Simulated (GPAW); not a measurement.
NaBi:

```xyz
2
Lattice="3.4052 0.0000 0.0000 0.0000 3.4052 0.0000 0.0000 0.0000 4.8671" Properties=species:S:1:pos:R:3 pbc="T T T"
Bi    0.0000    0.0000    0.0000
Na    1.7026    1.7026    2.4336
```

The cell is a database's computed one.

```yaml
Program: GPAW 26.7.0
Task: single point
Functional: PBE
Potentials_or_basis: GPAW PAW data sets (gpaw-data 1.2.1)
Cutoff: 800 eV
Basis: pw
k_mesh: 8 × 8 × 6
Occupations: fermi-dirac, width 0.05 eV
Spin: no spin polarisation
```

On this cell: pressure 0.8 GPa; largest force under 0.003 eV/Å; band gap on the k mesh none (metal or under the smearing width).

The same run follows on a disturbed copy (atoms moved at random, drawn with an rms of 0.05 Å):

```
Bi Na
1.0
     3.40520    0.00000    0.00000
     0.00000    3.40520    0.00000
     0.00000    0.00000    4.86714
Bi Na
1 1
Direct
  0.01001 0.00366 0.99654
  0.50623 0.50353 0.50396
```

Question: What changes?

Answer: The energy (extrapolated to zero smearing) moves by +0.7 meV/atom; pressure 0.8 GPa; largest force 0.072 eV/Å; band gap on the k mesh none (metal or under the smearing width).

Forces on the atoms (eV/Å):
```
Bi  -0.010  0.000  0.071
Na   0.010  0.000 -0.071
```

Stress tensor (GPa, compression positive):
```
 0.94  0.00 -0.01
 0.00  0.94  0.00
-0.01  0.00  0.62
```

Caveats: spin-orbit coupling is left out, which moves the levels of the heavy elements.

Time and hardware: of two timed runs behind this (PBE single point; inputs of 2 atoms), the shorter needed 51 s of wall time and the longer 2.7 min, on one thread of Arm Neoverse V1. The hosts were shared, so the times are rough.
